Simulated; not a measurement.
# NiPt: the cost of one run

Program: an electronic-structure code. Level of theory: DFT PBE, scalar-relativistic, plane waves, PAW. These are calculated values, not measurements.

1 further run of the same task is left out (it didn't finish).

## Step 1: The starting structure

It takes space group P4/mmm (No. 123, tetragonal). Conventional cell: a = 2.710 Å, b = 2.710 Å, c = 3.578 Å, α = 90.00°, β = 90.00°, γ = 90.00°. Ni (site symmetry 4/mmm) is surrounded by 8 Pt at 2.62 Å and 4 Ni at 2.71 Å. Around Pt (site symmetry 4/mmm) lie 8 Ni at 2.62 Å and 4 Pt at 2.71 Å.

Coordinates:

```cif
data_structure
_symmetry_space_group_name_H-M 'P 1'
_symmetry_Int_Tables_number 1
_cell_length_a 2.7099
_cell_length_b 2.7099
_cell_length_c 3.5783
_cell_angle_alpha 90.000
_cell_angle_beta 90.000
_cell_angle_gamma 90.000
_cell_volume 26.28
loop_
_atom_site_label
_atom_site_type_symbol
_atom_site_fract_x
_atom_site_fract_y
_atom_site_fract_z
_atom_site_occupancy
Ni1 Ni 0.50000 0.50000 0.50000 1
Pt1 Pt 0.00000 0.00000 0.00000 1
```

The start is a polymorph listed in a database, not an invented cell.

## Step 2: Probe: one point on a coarse mesh

Input file input.yaml:

```yaml
crystal:
  lattice:
    - [2.70993972, 0.0, 0.0]
    - [0.0, 2.70993972, 0.0]
    - [0.0, 0.0, 3.57832003]
  atoms:
    - { symbol: Ni, position: [0.5, 0.5, 0.5], spin: 2.0 }
    - { symbol: Pt, position: [0.0, 0.0, 0.0] }
basis:
  ecutwfc: 420
kpoints:
  mp_grid: { grid: [6, 6, 6] }
hamiltonian:
  xc: pbe
scf:
  occupations: { method: gaussian, width: 0.1 }
  lower_state_search: "off"
output:
  forces: true
  stress: true
  eigenvalues: true
  populations: true
magnetization:
  spin_polarized: true
```

The run is started by

```console
> dft run input.yaml --threads 1 --pin off --max-ram 2560MiB --backend cpu --events-out ev --progress --plain --runs-dir out
```

**Question.** How long does this run take on 1 thread of Intel Xeon Platinum 8259CL at 2.50GHz (Skylake/Cascade Lake), shared host, and how much memory does it need?

About 6.4 s, with a peak of 0.37 GiB.
